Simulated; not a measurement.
## YAu: enthalpy under pressure, worked through

Computed with DFT r2SCAN, scalar-relativistic, plane waves, PAW. Run with 500 eV cutoff, 12×12×12 k-mesh, Gaussian smearing of 0.10 eV, no spin polarisation.

The relaxed crystal:

```
Y Au
1.0
     3.58495    0.00000    0.00000
     0.00000    3.58495    0.00000
     0.00000    0.00000    3.58495
Y Au
1 1
Direct
  0.50000 0.50000 0.50000
  0.00000 0.00000 0.00000
```

Cell and atoms were relaxed at each target pressure within the start's symmetry (Pm-3m), at zero temperature; other phases can be more stable under pressure. H = E + PV with P the target; E is the free energy at the smearing used, whose derivative the pressure is, per atom and counted from zero pressure. The mesh named is that at zero pressure; some other pressures ran on another.

Spin–orbit coupling is left out, which can shift energies with elements as heavy as these.

```tsv
P (GPa)	V (Å³/atom)	E − E0 (meV)	H − H0 (meV)
0	23.037	0.0	0.0
3	22.369	6.1	424.9
8	21.449	37.1	1108.1
15	20.427	109.5	2022.0
30	18.820	330.6	3854.5
60	16.717	905.8	7166.1
```

Question: Thermodynamics gives dH/dP = V along a relaxed path. Integrate V over P by the trapezoid rule and compare with the computed enthalpies.

Answer: With 1 eV/Å³ = 160.22 GPa, each step adds the mean volume times ΔP / 160.22:
```tsv
P (GPa)	∫V dP (meV)	H − H0 (meV)	difference (meV)
3	425.1	424.9	0.2
8	1108.8	1108.1	0.7
15	2023.6	2022.0	1.6
30	3860.8	3854.5	6.3
60	7187.8	7166.1	21.7
```

V(P) curves upward, so the trapezoid rule runs high; integrating a smooth curve through the same points (P as a polynomial of degree 4 in ln V) puts that excess at about 21.6 meV at 60 GPa, against the 21.7 meV found.

Question: At 60 GPa, how much of the enthalpy change is stored energy and how much is the PV term?

Answer: E rises by 906 meV/atom and PV is 60 × 16.717 / 160.22 = 6260 meV/atom, so PV makes 87 % of ΔH. So between rival structures at high pressure a small difference in volume can outweigh the difference in energy: 1 % of this volume is worth 62.6 meV/atom at this pressure.

Question: What bulk modulus do the lowest pressures give?

Answer: From the pressures that the runs reached, -3.00 GPa (23.834 Å³) and 3.00 GPa (22.369 Å³), B = −ΔP/Δln V = 6.00 / 0.0634 = 95 GPa, a mean over that range.

Cost: 7 of the runs behind this (inputs of 2 atoms) took 33 to 44 s of wall time each (median 36 s), on one thread of Arm Neoverse V2. Of these: r2SCAN cell relaxation, 44 s. Launch command: `dft run input.yaml --threads 1 --pin off --max-ram 2560MiB --backend cpu --events-out ev --progress --plain --runs-dir out`. The hosts were shared with other jobs. The program was a development build.
